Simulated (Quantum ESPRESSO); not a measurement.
Crystal: Ag2S.

```xyz
3
Lattice="0.0000 3.1240 3.1240 3.1240 0.0000 3.1240 3.1240 3.1240 0.0000" Properties=species:S:1:pos:R:3 pbc="T T T"
Ag    1.5620    1.5620    1.5620
Ag    4.6860    4.6860    4.6860
S     0.0000    0.0000    0.0000
```

The cell is a database's computed one.

* Program: Quantum ESPRESSO 7.5
* Task: Hubbard U by linear response
* Functional: LDA
* Potentials or basis: JTH 2.0 LDA
* Cutoff: 490 eV
* Density cutoff: 2939 eV
* k mesh: 6 × 6 × 6
* Occupations: gaussian, width 0.136 eV
* Spin: no spin polarisation
* Hubbard terms: Ag d U = 4.5 eV
* Start of the occupations: default
* Hubbard projectors: atomic
* Form of the LDA correlation: PW92
* Mixing beta: 0.3
* Most SCF iterations: 120
* SCF threshold: 6e-10 Ry
* q mesh: 3 × 3 × 3

What Hubbard parameters does linear response give?

U = 35.94 eV on Ag 4d. The values belong to these projectors, potentials and this ground state, and don't carry over to other codes. A full shell responds little, which gives very large values.

Hubbard U from linear response:
```
site  manifold  U (eV)
   1     Ag-4d   35.94
   2     Ag-4d   35.94
```
On the first site the bare response is -0.009 and the screened one -0.007 eV⁻¹.

Eigenvalues of the final occupation matrices:
```
   site  spin  trace               eigenvalues
Ag 1 4d  each   4.98  0.99 0.99 0.99 1.00 1.00
Ag 2 4d  each   4.98  0.99 0.99 0.99 1.00 1.00
```

Caveat: on PAW files with symmetry the computed U can be off by some tenths of an eV for atoms off the origin; U without spin polarisation on a metal has little footing.

Run time: the Quantum ESPRESSO run behind this (3 atoms in its input) took 5.8 min of wall time on one thread of Arm Neoverse V2. The host was shared, so the time is rough.
